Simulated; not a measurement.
## SiC with Ca replacing Si — gradients around a point defect

Defect: Ca replacing Si, cell charge -2, 54 atoms; a supercell of SiC (zinc blende type, F-43m) built from an entry of the Crystallography Open Database (COD), with the ions relaxed around the defect (PBE).

```cif
data_structure
_symmetry_space_group_name_H-M 'P 1'
_symmetry_Int_Tables_number 1
_cell_length_a 9.2447
_cell_length_b 9.2447
_cell_length_c 9.2447
_cell_angle_alpha 60.000
_cell_angle_beta 60.000
_cell_angle_gamma 60.000
_cell_volume 558.68
loop_
_atom_site_label
_atom_site_type_symbol
_atom_site_fract_x
_atom_site_fract_y
_atom_site_fract_z
_atom_site_occupancy
Ca1 Ca 0.00000 0.00000 0.00000 1
Si2 Si 0.00248 0.00248 0.33163 1
Si3 Si 0.00248 0.00248 0.66340 1
Si4 Si 0.00248 0.33163 0.00248 1
Si5 Si 0.00170 0.33277 0.33277 1
Si6 Si 0.00248 0.33163 0.66340 1
Si7 Si 0.00248 0.66340 0.00248 1
Si8 Si 0.00248 0.66340 0.33163 1
Si9 Si 0.00052 0.66649 0.66649 1
Si10 Si 0.33163 0.00248 0.00248 1
Si11 Si 0.33277 0.00170 0.33277 1
Si12 Si 0.33163 0.00248 0.66340 1
Si13 Si 0.33277 0.33277 0.00170 1
Si14 Si 0.33277 0.33277 0.33277 1
Si15 Si 0.33270 0.33270 0.66730 1
Si16 Si 0.33163 0.66340 0.00248 1
Si17 Si 0.33270 0.66730 0.33270 1
Si18 Si 0.33270 0.66730 0.66730 1
Si19 Si 0.66340 0.00248 0.00248 1
Si20 Si 0.66340 0.00248 0.33163 1
Si21 Si 0.66649 0.00052 0.66649 1
Si22 Si 0.66340 0.33163 0.00248 1
Si23 Si 0.66730 0.33270 0.33270 1
Si24 Si 0.66730 0.33270 0.66730 1
Si25 Si 0.66649 0.66649 0.00052 1
Si26 Si 0.66730 0.66730 0.33270 1
Si27 Si 0.66649 0.66649 0.66649 1
C28 C 0.09589 0.09589 0.09589 1
C29 C 0.08229 0.08229 0.41771 1
C30 C 0.09589 0.09589 0.71232 1
C31 C 0.08229 0.41771 0.08229 1
C32 C 0.08229 0.41771 0.41771 1
C33 C 0.08300 0.41639 0.75030 1
C34 C 0.09589 0.71232 0.09589 1
C35 C 0.08300 0.75030 0.41639 1
C36 C 0.08300 0.75030 0.75030 1
C37 C 0.41771 0.08229 0.08229 1
C38 C 0.41771 0.08229 0.41771 1
C39 C 0.41639 0.08300 0.75030 1
C40 C 0.41771 0.41771 0.08229 1
C41 C 0.41665 0.41665 0.41665 1
C42 C 0.41665 0.41665 0.75005 1
C43 C 0.41639 0.75030 0.08300 1
C44 C 0.41665 0.75005 0.41665 1
C45 C 0.41639 0.75030 0.75030 1
C46 C 0.71232 0.09589 0.09589 1
C47 C 0.75030 0.08300 0.41639 1
C48 C 0.75030 0.08300 0.75030 1
C49 C 0.75030 0.41639 0.08300 1
C50 C 0.75005 0.41665 0.41665 1
C51 C 0.75030 0.41639 0.75030 1
C52 C 0.75030 0.75030 0.08300 1
C53 C 0.75030 0.75030 0.41639 1
C54 C 0.75000 0.75000 0.75000 1
```

Sites (sets of like atoms) are named by element and the number of their first atom in this list.

The defect sits at fractional position (0.0000, 0.0000, 0.0000).

Method: Kohn–Sham DFT, PBE, plane waves and PAW, scalar-relativistic, 420 eV cutoff, Γ-centred 3×3×3 k-points, Fermi–Dirac smearing 0.01 eV, cell charge -2.

V_zz is the principal component of the electric field gradient with the largest magnitude, η = (V_xx − V_yy)/V_zz and C_Q = eQV_zz/h.

Moments used: Q(43Ca) = -40.80 mb. A dash for C_Q marks nuclei without such a moment.

**Question.** What gradients do the nuclei at and around the defect feel?

**Answer.** The run is not spin-polarised.

| site | atoms alike | distance (Å) | to the next image (Å) | V_zz (10²¹ V/m²) | η | C_Q (MHz) |
| --- | --- | --- | --- | --- | --- | --- |
| Ca | 1 | 0.00 | 9.24 | 0.00 | – | 0 |
| C28 | 4 | 2.17 | 7.58 | -2.79 | 0.00 | – |
| Si2 | 12 | 3.09 | 6.16 | 2.30 | 0.82 | – |
| C33 | 12 | 3.61 | 6.45 | 0.087 | 0.72 | – |
| Si15 | 6 | 4.35 | 6.89 | -0.36 | 0.82 | – |
| C29 | 6 | 4.75 | 4.75 | -1.14 | 0.16 | – |
| Si9 | 4 | 5.34 | 5.34 | 0.19 | 0.00 | – |
| Si5 | 4 | 5.34 | 5.34 | 0.54 | 0.00 | – |
| C41 | 4 | 5.66 | 5.66 | 0.006 | 0.00 | – |
| C54 | 1 | 5.66 | 5.66 | 0.00 | – | – |

In the pure host every site is cubic and has no gradient, so all of these come from the defect and its images; values under about 0.05 can also be noise of the relaxation.

The impurity has 4 C at 2.17 Å.

The defect repeats with the cell of 54 atoms, so it feels its images. C29, Si9, Si5, C41 and C54 lie about as near to a second image as to the first, so V_zz and η there (zeros too) aren't those beside a lone defect. The relaxation keeps the site symmetry -43m of the start, so the impurity can't leave its site; a start off the site could end lower. A uniform background compensates the cell's charge. With a gap of 0.5 eV on this mesh, small gradients can still move by 0.1 × 10²¹ V/m² or more as the k-mesh gets denser. The cell keeps the host's lattice, and with the defect in it the PBE pressure is 6 GPa (in a charged cell this depends on the convention for the mean potential).

The relaxation (5 steps) took 3.4 min of wall time (3.4 min of CPU time) and 1.1 GiB at its peak, on 1 thread of Arm Neoverse V1 (aarch64; 8 cores open to the job, memory cap 3.0 GiB, no GPU), a shared host with a load of 0.5 a core.
